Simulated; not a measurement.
## Formation energy of LuRuGe

The computed numbers are results of PBE, scalar-relativistic (no spin polarisation) in a plane-wave PAW code at 420 eV, Γ-centred 4×6×4 mesh, 0.05 eV Gaussian smearing; PAW files: the program's generated set soft_2.

The chain of runs began from a cell as deposited in COD, expanded in volume.

It takes space group Pnma (No. 62, orthorhombic). The conventional cell has a = 6.914 Å, b = 4.346 Å, c = 7.251 Å, α = 90.00°, β = 90.00°, γ = 90.00°. Around Lu (site symmetry m) lie 4 Ru at 2.92 to 3.01 Å and 6 Ge at 3.00 to 3.33 Å. Around Ge (site symmetry m) lie 4 Ru at 2.52 to 2.57 Å. Around Ru (site symmetry m) lie 4 Ge at 2.52 to 2.57 Å. (Shells end 15 % past the nearest neighbour.)

The elements were computed in their standard states with the same datasets, cutoff and functional. Total energies depend on the potentials used, so only differences within one code and one set of settings carry meaning.

Energy of the relaxed cell (12 atoms, smearing extrapolated to zero): -99632.597 eV. Elements, in eV/atom: Lu -14732.426, Ge -4294.984, Ru -5878.688.

Problem. What is the formation energy?

Solution. [-99632.597 − (4 × -14732.426 + 4 × -4294.984 + 4 × -5878.688)] / 12 = -0.68 eV/atom, or -66 kJ per mole of atoms.

The value is for 0 K, without zero-point energy. A negative value shows stability against the elements alone, not against other compounds or structures.

No spin–orbit coupling, a notable omission for heavy elements.

Timing: the PBE single point behind this (12 atoms in its input) took 2 min (wall time) on 4 threads of Arm Neoverse V2, with a peak memory of 2.8 GiB. The command was `dft run input.yaml --threads 4 --pin off --max-ram 8192MiB --backend cpu --events-out ev --progress --plain --runs-dir out`. The host was shared, so the time is rough. The program was a development build.
